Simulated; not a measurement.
# P2W (Cmc2_1): relaxation of cell and atoms with r2SCAN

Aim: the relaxation of cell and atoms of P2W with r2SCAN.

Everything below comes from runs of the program. Logs are shortened: lines on timing, memory, paths and dates and some standing lists are left out, and cuts for length are marked.

### Step 1. Starting point

Symmetry: Cmc2_1, No. 36, orthorhombic system. The conventional cell has a = 3.165 Å, b = 11.160 Å, c = 4.973 Å, α = 90.00°, β = 90.00°, γ = 90.00°. W (site symmetry m) has 7 P at 2.48 to 2.49 Å as nearest neighbours. P (site symmetry m) is surrounded by 1 P at 2.15 Å. Around P (site symmetry m) lie 1 P at 2.15 Å.

### Step 2. Relaxation of cell and atoms, r2SCAN

input.yaml

```yaml
crystal:
  lattice:
    - [1.58245, -5.57995, 0.0]
    - [1.58245, 5.57995, 0.0]
    - [0.0, 0.0, 4.9732]
  atoms:
    - { symbol: W, position: [0.09314, 0.90686, 0.5] }
    - { symbol: W, position: [0.90686, 0.09314, 0.0] }
    - { symbol: P, position: [0.298, 0.702, 0.3003] }
    - { symbol: P, position: [0.702, 0.298, 0.8003] }
    - { symbol: P, position: [0.4299, 0.5701, 0.6167] }
    - { symbol: P, position: [0.5701, 0.4299, 0.1167] }
hamiltonian:
  xc: r2scan
  pseudopotentials: { kind: paw }
kpoints:
  mp_grid: { grid: [9, 9, 6] }
scf:
  occupations: { method: fermi_dirac, width: 0.05 }
output:
  forces: true
  stress: true
  eigenvalues: true
relax:
  f_tol: 0.01
  max_steps: 40
  cell: { stress_tol: 0.05 }
```

Potentials or basis: built-in PAW.

Launch:

```console
> dft run input.yaml --threads 2 --pin off --max-ram 5632MiB --backend cpu --events-out ev --progress --plain --runs-dir out
```

The program printed:

```text
Warning: RAYON_NUM_THREADS=2 ignored (pool sized by the plan → 2); use --threads N
Engine: dft, x86_64-unknown-linux-gnu
Pseudopotentials: kind: paw
Pseudopotential: W, paw, valence charge 14, recommended cutoff 500 eV (meta_gga), W.paw
Pseudopotential: P, paw, valence charge 5, recommended cutoff 500 eV (meta_gga), P.paw
Functional definition: r2SCAN
  parameter k0 = 0.174
  parameter k1 = 0.065
  parameter a1 = 4.9479
  exchange = r2scan_x(k0 = k0, k1 = k1, a1 = a1)
  correlation = r2scan_c
Crystal: 6 atoms, lattice volume = 87.827 Å³
Basis set: ecut = 500 eV, 2207 PW (Γ), exchange–correlation on 180×180×160 points (64 copies of the dense FFT grid, shifted against one another)
Bands: 30, of which v1, the nominal top of the filled ones, is band 24 counted from 1 (23 counted from 0)
Symmetry: 4 space group operations
Space group: Cmc21 (ITA 36), of the structure as read, at distance tolerance 4.4e-5 Å
k-points: 100 of 486 (time reversal used)
Non-local potential: W, projectors of the file, l = 0: 3, l = 1: 2, l = 2: 2, l = 3: 1
Non-local potential: P, projectors of the file, l = 0: 2, l = 1: 2, l = 2: 2
PAW form: soft (Blöchl's): semilocal exchange-correlation on the pseudo side does not see the compensation charge
PAW frozen core: W, regenerated for the run's functional (the file was generated under x = pbe(κ = 0.804, μ = 0.2195149727645171), c = pbe(β = 0.06672455060314922))
PAW frozen core: P, regenerated for the run's functional (the file was generated under x = pbe(κ = 0.804, μ = 0.2195149727645171), c = pbe(β = 0.06672455060314922))
PAW one-centre angular grid: W, 590 points (default); XC on 160 Gauss nodes
PAW one-centre angular grid: P, 302 points (default); XC on 160 Gauss nodes
Initial density: superposition of atomic densities (neutral atoms: chi_scale 0, normalization atom), corrected by the library's trained network
Initial wavefunctions: pseudopotential atomic-orbital guess
Functional: x = r2scan, c = r2scan; τ floored in thin density (d = 2e-4 eV/Å³)
SCF iter   1: F=—  HF=-23833.557190 eV  |F-HF|=—  |Δ(HF+E_count)|=         —  Δρ=1.16e-2  dr2=1.55e-1  dr2_τ=1.71e-1  ethr=1.77e-3  ⟨swp⟩=6.6  Hψ=15021  notcnv=0
preconditioner: auto → Kerker (q_TF=auto, 2.467 Å⁻¹)  [metal: Δε(μ)=0.061 eV  Ē_g=8.449 eV  σ=0.050 eV  W_gap=0.30  n_scr=22 (ndim 8)  ℏωp=22.4 eV  f_vac=0.000  D(μ)=0.91/eV (n_scr^D=4)]
SCF iter   2: F=—  HF=-23833.681417 eV  |F-HF|=—  |Δ(HF+E_count)|=   1.24e-1  Δρ=5.39e-3  dr2=1.51e-2  dr2_τ=3.51e-3  ethr=3.22e-4  ⟨swp⟩=2.0  Hψ=5522  notcnv=0  defer=80
SCF iter   3: F=—  HF=-23833.688322 eV  |F-HF|=—  |Δ(HF+E_count)|=   6.90e-3  Δρ=2.50e-3  dr2=3.28e-3  dr2_τ=2.90e-4  ethr=3.14e-5  ⟨swp⟩=2.4  Hψ=4576  notcnv=0  defer=80
SCF iter   4: F=—  HF=-23833.690227 eV  |F-HF|=—  |Δ(HF+E_count)|=   1.90e-3  Δρ=3.48e-4  dr2=1.25e-4  dr2_τ=7.16e-6  ethr=6.83e-6  ⟨swp⟩=2.0  Hψ=4412  notcnv=0  defer=80
SCF iter   5: F=—  HF=-23833.690261 eV  |F-HF|=—  |Δ(HF+E_count)|=   3.44e-5  Δρ=7.19e-5  dr2=7.63e-6  dr2_τ=9.23e-7  ethr=2.61e-7  ⟨swp⟩=2.0  Hψ=4448  notcnv=0  defer=80
SCF iter   6: F=—  HF=-23833.690246 eV  |F-HF|=—  |Δ(HF+E_count)|=   1.51e-5  Δρ=2.21e-5  dr2=5.54e-7  dr2_τ=4.88e-8  ethr=1.59e-8  ⟨swp⟩=2.1  Hψ=4369  notcnv=0  defer=80
SCF iter   7: F=-23833.690246 eV  HF=-23833.690246 eV  |F-HF|=7.28e-9  |Δ(HF+E_count)|=   1.28e-7  Δρ=3.99e-6  dr2=1.38e-8  dr2_τ=6.15e-10  ethr=2.08e-10  ⟨swp⟩=9.2  Hψ=15070  notcnv=0
SCF 1 converged in 7 iterations: F = -23833.690246 eV  dr2 = 1.38e-8
relax step   1: F+E_penalty+E_count = -23833.69024609 eV  Δ(F+E_penalty+E_count) = +0.000e0 eV  max|allowed force component| = 1.473e-1 eV/Å  Δτ_max = 0.0000 Å  P = +1.596 GPa  Ω = 87.827 Å³  (7 SCF iters, dr2 threshold 1.00e-7 eV, accepted)
Crystal: 6 atoms, lattice volume = 89.484 Å³
Basis set: ecut = 500 eV, 2255 PW (Γ), exchange–correlation on 180×180×160 points (64 copies of the dense FFT grid, shifted against one another)
Initial density: handed on by an earlier stage of this run
Initial wavefunctions: those handed on with the density
iter 1 solved again at ethr=3.96e-5 eV; its pass at ethr=3.10e-3 eV (dr2=1.90e-2 eV) is discarded
SCF iter   1: F=—  HF=-23833.629574 eV  |F-HF|=—  |Δ(HF+E_count)|=         —  Δρ=4.15e-3  dr2=1.84e-2  dr2_τ=1.05e-1  ethr=3.96e-5  ⟨swp⟩=1.3  Hψ=16210  notcnv=0
preconditioner: auto → Kerker (q_TF=auto, 2.459 Å⁻¹)  [metal: Δε(μ)=0.054 eV  Ē_g=8.390 eV  σ=0.050 eV  W_gap=0.25  n_scr=22 (ndim 8)  ℏωp=22.2 eV  f_vac=0.000  D(μ)=0.89/eV (n_scr^D=4)]
SCF iter   2: F=—  HF=-23833.677866 eV  |F-HF|=—  |Δ(HF+E_count)|=   4.83e-2  Δρ=2.50e-3  dr2=4.29e-3  dr2_τ=3.78e-4  ethr=3.84e-5  ⟨swp⟩=2.1  Hψ=5445  notcnv=0
SCF iter   3: F=—  HF=-23833.678172 eV  |F-HF|=—  |Δ(HF+E_count)|=   3.06e-4  Δρ=1.02e-3  dr2=9.48e-4  dr2_τ=7.80e-5  ethr=8.93e-6  ⟨swp⟩=2.0  Hψ=4818  notcnv=0
SCF iter   4: F=—  HF=-23833.678248 eV  |F-HF|=—  |Δ(HF+E_count)|=   7.57e-5  Δρ=1.60e-4  dr2=2.40e-5  dr2_τ=1.61e-6  ethr=1.98e-6  ⟨swp⟩=2.6  Hψ=4788  notcnv=0
SCF iter   5: F=—  HF=-23833.678238 eV  |F-HF|=—  |Δ(HF+E_count)|=   9.56e-6  Δρ=5.13e-5  dr2=4.11e-6  dr2_τ=2.33e-7  ethr=5.00e-8  ⟨swp⟩=2.4  Hψ=4737  notcnv=0
[... 23 lines left out ...]
SCF iter   4: F=-23833.698508 eV  HF=-23833.698508 eV  |F-HF|=1.60e-8  |Δ(HF+E_count)|=   4.30e-8  Δρ=5.52e-6  dr2=3.93e-8  dr2_τ=2.47e-9  ethr=3.35e-10  ⟨swp⟩=4.9  Hψ=10537  notcnv=0
SCF 4 converged in 4 iterations: F = -23833.698508 eV  dr2 = 3.93e-8
relax step   4: F+E_penalty+E_count = -23833.69850761 eV  Δ(F+E_penalty+E_count) = -5.547e-5 eV  max|allowed force component| = 1.741e-2 eV/Å  Δτ_max = 0.0005 Å  P = +0.053 GPa  Ω = 88.680 Å³  energy of the carried Pulay correction = -2.560e-4 eV  (4 SCF iters, dr2 threshold 1.61e-7 eV, accepted)
Crystal: 6 atoms, lattice volume = 88.700 Å³
iter 1 solved again at ethr=1.14e-8 eV; its pass at ethr=3.10e-3 eV (dr2=5.49e-6 eV) is discarded
SCF iter   1: F=—  HF=-23833.698504 eV  |F-HF|=—  |Δ(HF+E_count)|=         —  Δρ=7.75e-5  dr2=5.51e-6  dr2_τ=6.95e-5  ethr=1.14e-8  ⟨swp⟩=2.3  Hψ=15115  notcnv=0
preconditioner: auto → Kerker (q_TF=auto, 2.463 Å⁻¹)  [metal: Δε(μ)=0.056 eV  Ē_g=8.432 eV  σ=0.050 eV  W_gap=0.27  n_scr=22 (ndim 8)  ℏωp=22.3 eV  f_vac=0.000  D(μ)=0.92/eV (n_scr^D=4)]
SCF iter   2: F=—  HF=-23833.698528 eV  |F-HF|=—  |Δ(HF+E_count)|=   2.44e-5  Δρ=4.83e-5  dr2=1.94e-6  dr2_τ=2.70e-8  ethr=1.14e-8  ⟨swp⟩=2.0  Hψ=5014  notcnv=0
SCF iter   3: F=—  HF=-23833.698528 eV  |F-HF|=—  |Δ(HF+E_count)|=   4.76e-8  Δρ=1.05e-5  dr2=1.59e-7  dr2_τ=2.49e-8  ethr=4.03e-9  ⟨swp⟩=2.0  Hψ=4280  notcnv=0
SCF iter   4: F=-23833.698528 eV  HF=-23833.698528 eV  |F-HF|=3.97e-9  |Δ(HF+E_count)|=   1.46e-8  Δρ=4.19e-6  dr2=2.23e-8  dr2_τ=2.58e-9  ethr=5.10e-11  ⟨swp⟩=3.4  Hψ=12844  notcnv=0
SCF 5 converged in 4 iterations: F = -23833.698528 eV  dr2 = 2.23e-8
relax step   5: F+E_penalty+E_count = -23833.69852821 eV  Δ(F+E_penalty+E_count) = -2.060e-5 eV  max|allowed force component| = 1.787e-3 eV/Å  Δτ_max = 0.0007 Å  P = +0.000 GPa  Ω = 88.700 Å³  energy of the carried Pulay correction = -2.618e-4 eV  (4 SCF iters, dr2 threshold 2.45e-8 eV, accepted)
Initial wavefunctions: pseudopotential atomic-orbital guess (no wavefunctions were taken with the density)
iter 1 solved again at ethr=1.19e-7 eV; its pass at ethr=3.10e-3 eV (dr2=5.73e-5 eV) is discarded
SCF iter   1: F=—  HF=-23833.698805 eV  |F-HF|=—  |Δ(HF+E_count)|=         —  Δρ=3.68e-5  dr2=8.14e-8  dr2_τ=5.96e-7  ethr=1.19e-7  ⟨swp⟩=3.4  Hψ=23398  notcnv=0
SCF iter   2: F=—  HF=-23833.698796 eV  |F-HF|=—  |Δ(HF+E_count)|=   9.11e-6  Δρ=1.91e-5  dr2=2.76e-8  dr2_τ=7.57e-8  ethr=1.70e-10  ⟨swp⟩=2.9  Hψ=5989  notcnv=0
SCF iter   3: F=—  HF=-23833.698798 eV  |F-HF|=—  |Δ(HF+E_count)|=   1.52e-6  Δρ=1.22e-6  dr2=1.34e-9  dr2_τ=5.12e-10  ethr=5.75e-11  ⟨swp⟩=2.0  Hψ=4602  notcnv=0
SCF iter   4: F=—  HF=-23833.698798 eV  |F-HF|=—  |Δ(HF+E_count)|=   2.77e-9  Δρ=5.96e-7  dr2=2.74e-10  dr2_τ=5.36e-11  ethr=2.79e-12  ⟨swp⟩=2.7  Hψ=4931  notcnv=0
SCF iter   5: F=-23833.698798 eV  HF=-23833.698798 eV  |F-HF|=2.55e-11  |Δ(HF+E_count)|=  9.17e-10  Δρ=1.60e-7  dr2=2.69e-11  dr2_τ=4.45e-12  ethr=1.00e-12  ⟨swp⟩=5.9  Hψ=12359  notcnv=0
SCF 6 converged in 5 iterations: F = -23833.698798 eV  dr2 = 2.69e-11
relax step   6: F+E_penalty+E_count = -23833.69879764 eV  Δ(F+E_penalty+E_count) = -2.694e-4 eV  max|allowed force component| = 1.785e-3 eV/Å  Δτ_max = 0.0000 Å  P = +0.001 GPa  Ω = 88.700 Å³  stress off target by 8.58e-3 GPa  SCF on the basis re-selected at this cell (its energy is not comparable with the rows above)  (5 SCF iters)
basis re-selected at this cell: Δ(F+E_penalty+E_count) = -2.694e-4 eV, ΔP = +0.001 GPa vs the last step (what re-selecting the basis moved, of the pressure what is left beyond the Pulay correction that the steps carried, after the strain that the cell walked since its last selection, with what the two solves' SCF thresholds leave and, on support functions, any second-order correction that the steps lacked; it is no measure of the basis error at this ecutwfc). This SCF's stress stands 8.58e-3 GPa from its target on what of the cell is left free (relax.cell.stress_tol is 5.00e-2 GPa) and its largest allowed force component is 1.78e-3 eV/Å (relax.f_tol is 1.00e-2 eV/Å): within both
SCF converged after 5 iterations
Free energy (F): -23833.698798 eV
Harris-Foulkes:  -23833.698798 eV  (|F-HF|=2.55e-11)
Internal energy: -23833.691298 eV  (E = F + TS)
E sigma→0 (E₀):  -23833.695048 eV
Entropy (-TS):   -0.007500 eV (-1.250 meV/atom)
Fermi energy:    15.276015 eV
--- Per-component energies (eV) ---
  E_band       = -239.653236
  E_kinetic    = 1198.125540
  E_local      = -2125.039475  (includes V_loc(G=0)·N_el)
  E_nonlocal   = 134.296167
  E_hartree    = 801.384151
  E_xc         = -738.038152
  E_vxc        = -789.891041  (∫ρ·V_xc dr)
  E_paw        = -19490.254984  (= ΣΔE_a)
  E_vpaw       = -299.146637  (= ΣTr[D̂ρ^β])
  E_aug_tail   = -0.000090  (compensation charges beyond the density's cutoff)
  E_vtau       = 39.233992  (kinetic-family band-sum trace: ∫τ·v_τ [+ j·A + Jᵃ·Aᵃ] dr)
  E_ewald      = -3612.625188
  E_core_change = -1.539266  (= ΣΔE_core)
  E_smearing   = -0.007500  (= −TS)
  E_closure    = 0.000000  (closes the sum)
  Σ components = -23833.698798   (vs F -23833.698798, Δ=0.00e0)
--- Forces (eV/Å), atoms counted from 1 ---
  atom   1  W     -0.00000000    -0.00115249    -0.00178528
  atom   2  W      0.00000000     0.00115249    -0.00178528
  atom   3  P      0.00000000     0.00023433     0.00024746
  atom   4  P     -0.00000000    -0.00023433     0.00024746
  atom   5  P      0.00000000     0.00028432     0.00153571
  atom   6  P     -0.00000000    -0.00028432     0.00153571
  max |Σ_I F_I| component: 4.20e-6 eV/Å
--- Stress (GPa, compression-positive) ---
       -0.008581       0.000000      -0.000000
        0.000000       0.005853       0.000000
       -0.000000       0.000000       0.006357
  P = ⅓ Tr σ = 0.0012 GPa (0.012 kbar)
--- Band table (eV; the first three rows and the last of 100) ---
  k-point 0: bands = ["-60.6974", "-60.6904", "-24.4293", "-24.4103", "-24.3942", "-24.3391", "-24.2802", "-24.2609", "-0.7561", "2.1118", "4.4272", "5.1432", "7.4494", "8.4804", "9.5748", "10.2305", "11.0146", "12.4381", "12.4993", "12.5901", "12.9135", "13.6556", "14.0997", "14.1872", "15.6059", "16.5501", "16.6838", "17.4161", "18.1421", "19.5965"]
  k-point 1: bands = ["-60.6969", "-60.6909", "-24.4280", "-24.4115", "-24.3927", "-24.3463", "-24.2758", "-24.2604", "-0.5807", "2.0115", "4.4581", "4.6190", "7.8431", "8.5864", "8.6255", "11.0497", "11.3827", "12.0322", "12.2281", "12.6944", "13.5056", "13.6925", "14.0480", "14.5352", "15.7358", "16.6696", "16.6809", "17.7150", "17.9797", "19.3797"]
  k-point 2: bands = ["-60.6957", "-60.6922", "-24.4245", "-24.4150", "-24.3873", "-24.3616", "-24.2678", "-24.2601", "-0.0744", "1.5156", "4.2339", "4.4842", "7.4292", "7.5960", "10.0103", "11.5390", "11.6976", "11.8329", "11.9364", "12.7463", "13.8224", "14.0605", "14.3387", "15.0157", "16.0094", "16.5408", "16.9427", "17.6000", "18.4174", "19.3637"]
  k-point 99: bands = ["-60.6939", "-60.6939", "-24.4197", "-24.4197", "-24.3812", "-24.3812", "-24.2577", "-24.2577", "1.2460", "1.2460", "2.8954", "2.8954", "9.2340", "9.2340", "10.6417", "10.6417", "11.9389", "11.9389", "12.0448", "12.0448", "13.4509", "13.4509", "14.0379", "14.0379", "16.3398", "16.3398", "18.0416", "18.0416", "18.5384", "18.5384"]
--- Relaxed structure (5 steps of the walk, 4 accepted, 1 SCFs on fresh bases) ---
  F+E_penalty+E_count = -23833.69879764 eV   max|allowed force component| = 1.785e-3 eV/Å   (the final SCF, on the basis selected at the relaxed cell)
  cell:  # Å, volume = 88.6997 Å³
    - [1.592014105713902, -5.587368492042979, 2.2623719058346157e-18]
    - [1.592014105713902, 5.587368492042979, 2.2623719058346157e-18]
    - [7.110005347465457e-18, -5.386926016656071e-35, 4.985836833732737]
  atoms:
    - { symbol: W, position: [0.09344355975125684, 0.906556440248743, 0.4991386877528965] }
    - { symbol: W, position: [0.906556440248743, 0.09344355975125684, -0.0008613122471034647] }
    - { symbol: P, position: [0.2993130544357383, 0.7006869455642616, 0.30037392825742637] }
    - { symbol: P, position: [0.7006869455642616, 0.2993130544357383, 0.8003739282574264] }
    - { symbol: P, position: [0.4307860666565398, 0.5692139333434604, 0.6174873839896771] }
    - { symbol: P, position: [0.5692139333434604, 0.4307860666565398, 0.1174873839896771] }
```

Wall time 67 s (2 threads of Intel Xeon 6975P-C (Granite Rapids), shared host); peak memory 0.85 GiB.

What came out:

| Property | Result |
| --- | --- |
| Free energy | -23833.6988 eV |
| Relaxed volume | 14.78 Å³/atom |
| Relaxed cell | a = 5.810 Å, b = 5.810 Å, c = 4.986 Å, α = 90.00°, β = 90.00°, γ = 148.19° |
| Space group after relaxing (to 0.05 Å) | Cmc2_1 (No. 36) |
| Energy gained by relaxing | 1.4 meV/atom |
| Ionic steps | 5 |
| Pressure after relaxing | 0.0 GPa |
| Band gap on the k mesh | none (metal or under the smearing width) |

Forces in eV/Å, atoms in the order of the input:
```
W    0.000 -0.001 -0.002
W    0.000  0.001 -0.002
P    0.000  0.000  0.000
P    0.000  0.000  0.000
P    0.000  0.000  0.002
P    0.000  0.000  0.002
```

The path:
| step | energy change (eV) | largest force (eV/Å) | volume (Å³) |
| --- | --- | --- | --- |
| 1 | 0.0000 | 0.1474 | 87.83 |
| 2 | -0.0082 | 0.0274 | 88.65 |
| 3 | -0.0083 | 0.0184 | 88.68 |
| 4 | -0.0083 | 0.0021 | 88.70 |
| 5 | -0.0086 | 0.0021 | 88.70 |

Final structure:
```
W P
1.0
     1.59201   -5.58737    0.00000
     1.59201    5.58737    0.00000
     0.00000    0.00000    4.98584
W P
2 4
Direct
  0.09344 0.90656 0.49914
  0.90656 0.09344 0.99914
  0.29931 0.70069 0.30037
  0.70069 0.29931 0.80037
  0.43079 0.56921 0.61749
  0.56921 0.43079 0.11749
```

Levels at points of the mesh, in eV from the Fermi level:
```csv
k point,band 20,band 21,band 22,band 23,band 24,band 25,band 26,band 27,band 28,band 29
"(0.00, 0.00, 0.00)",-2.69,-2.36,-1.62,-1.18,-1.09,0.33,1.27,1.41,2.14,2.87
"(0.00, 0.00, -0.50)",-2.97,-1.22,-1.22,-0.30,-0.30,1.01,1.01,1.94,1.94,4.01
```

Caveat: the plane-wave basis is chosen anew once the cell has moved, so the energies of steps on either side of that aren't comparable; the PAW data sets come from PBE, with cores solved anew for the run's functional, which leaves a small shift of forces and pressure.
